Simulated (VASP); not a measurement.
The system is Rb2S.

```
Rb S
1.0
     0.00000    3.88866    3.88866
     3.88866    0.00000    3.88866
     3.88866    3.88866    0.00000
Rb S
2 1
Direct
  0.25000 0.25000 0.25000
  0.75000 0.75000 0.75000
  0.00000 0.00000 0.00000
```

The cell comes from a database or a generator and needn't be the stable form of this composition.

| Property | Result |
| --- | --- |
| Program | VASP 6.6.1 |
| Task | single point |
| Functional | PBE |
| Potentials or basis | VASP PAW PBE potentials, release 64 (Rb_sv, S) |
| Cutoff | 520 eV |
| k mesh | 6 × 6 × 6 |
| Occupations | fermi-dirac, width 0.05 eV |
| Spin | no spin polarisation |

On this cell: pressure 0.4 GPa; largest force zero by symmetry; band gap on the k mesh 2.01 eV, indirect (least direct gap 2.38 eV).

The same run follows on a disturbed copy (atoms moved at random, drawn with an rms of 0.05 Å):

```
Rb S
1.0
     0.00000    3.88866    3.88866
     3.88866    0.00000    3.88866
     3.88866    3.88866    0.00000
Rb S
2 1
Direct
  0.24101 0.25677 0.25689
  0.74813 0.75247 0.74821
  0.00044 0.00860 0.99508
```

Problem. What does the disturbed cell give?

Solution. The energy moves by +1.0 meV/atom; pressure 0.4 GPa; largest force 0.086 eV/Å; band gap on the k mesh 2.00 eV, indirect (least direct gap 2.37 eV).

Forces on the atoms (eV/Å):
```
Rb  -0.067 -0.017  0.050
Rb   0.040 -0.001  0.026
S    0.028  0.018 -0.076
```

Stress tensor (GPa, compression positive):
```
 0.40  0.02 -0.02
 0.02  0.39 -0.09
-0.02 -0.09  0.39
```

A k mesh can miss the band edges.

Cost: of two timed runs behind this (PBE single point; inputs of 3 atoms), the shorter took 49 s of wall time and the longer 4.7 min, on one MPI rank of Intel Xeon Platinum 8488C (Sapphire Rapids). Launch command: `mpirun -np 1 vasp_std > vasp.out`. The hosts were shared with other jobs, which can slow a run.
